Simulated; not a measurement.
A relaxation computed with an electronic-structure code, from input to last step.

```yaml
crystal:
  lattice:
    - [2.3599861074, 1.3625386144, 8.2830358201]
    - [-2.3599861074, 1.3625386144, 8.2830358201]
    - [0.0, -2.7250772288, 8.2830358201]
  atoms:
    - { symbol: Tl, position: [0.0, 0.0, 0.0] }
    - { symbol: Bi, position: [0.5, 0.5, 0.5] }
    - { symbol: Te, position: [0.761535477, 0.761535477, 0.761535477] }
    - { symbol: Te, position: [0.238464523, 0.238464523, 0.238464523] }
basis:
  ecutwfc: 420
kpoints:
  mp_grid: { grid: [9, 9, 9] }
hamiltonian:
  xc: pbe
scf:
  occupations: { method: gaussian, width: 0.02 }
output:
  forces: true
  stress: true
  eigenvalues: true
relax:
  adjacent_minimum: "off"
  f_tol: 0.01
  max_steps: 30
  cell: { stress_tol: 0.1, fix: [volume] }
```

```bash
dft run input.yaml --threads 1 --pin off --max-ram 2560MiB --backend cpu --events-out ev --progress --plain --runs-dir out
```

Level of theory: DFT PBE, scalar-relativistic, plane waves, PAW.

The volume is held at 1.1 times that of the relaxed cell.

Of 4 frames 3 are shown, positions in Å and forces in eV/Å; the SCF threshold varies from step to step. Steps run on the plane waves of an earlier cell, with a Pulay correction in the pressure. The basis is chosen afresh for the last frame, the zero of the energies, and at times for earlier ones too; energy and pressure step there, also at an unchanged geometry.

```xyz
4
Lattice="2.3600 1.3625 8.2830 -2.3600 1.3625 8.2830 0.0000 -2.7251 8.2830" Properties=species:S:1:pos:R:3:forces:R:3 pbc="T T T" step=1 free_energy_over_end_meV_per_atom=1.41 pressure_GPa=-2.40
Tl    0.0000    0.0000    0.0000    0.0000    0.0000    0.0000
Bi    0.0000    0.0000   12.4246    0.0000    0.0000    0.0000
Te    0.0000    0.0000   18.9235    0.0000    0.0000    0.1385
Te    0.0000    0.0000    5.9256    0.0000    0.0000   -0.1385
4
Lattice="2.3595 1.3623 8.2865 -2.3595 1.3623 8.2865 0.0000 -2.7245 8.2865" Properties=species:S:1:pos:R:3:forces:R:3 pbc="T T T" step=2 free_energy_over_end_meV_per_atom=0.24 pressure_GPa=-2.11
Tl    0.0000    0.0000    0.0000    0.0000    0.0000    0.0000
Bi    0.0000    0.0000   12.4298    0.0000    0.0000    0.0000
Te    0.0000    0.0000   18.9701    0.0000    0.0000   -0.0204
Te    0.0000    0.0000    5.8894    0.0000    0.0000    0.0204
4
Lattice="2.3545 1.3594 8.3216 -2.3545 1.3594 8.3216 0.0000 -2.7188 8.3216" Properties=species:S:1:pos:R:3:forces:R:3 pbc="T T T" step=4 free_energy_over_end_meV_per_atom=0.00 pressure_GPa=-2.12
Tl    0.0000    0.0000    0.0000    0.0000    0.0000    0.0000
Bi    0.0000    0.0000   12.4824    0.0000    0.0000    0.0000
Te    0.0000    0.0000   19.0477    0.0000    0.0000   -0.0012
Te    0.0000    0.0000    5.9171    0.0000    0.0000    0.0012
```

The run took 2.3 min on 1 thread of Intel(R) Xeon(R) Platinum 8259CL CPU @ 2.50GHz (Skylake/Cascade Lake) (shared host), peak memory 0.73 GiB.

Spin–orbit coupling is left out, which can shift energies with elements as heavy as these.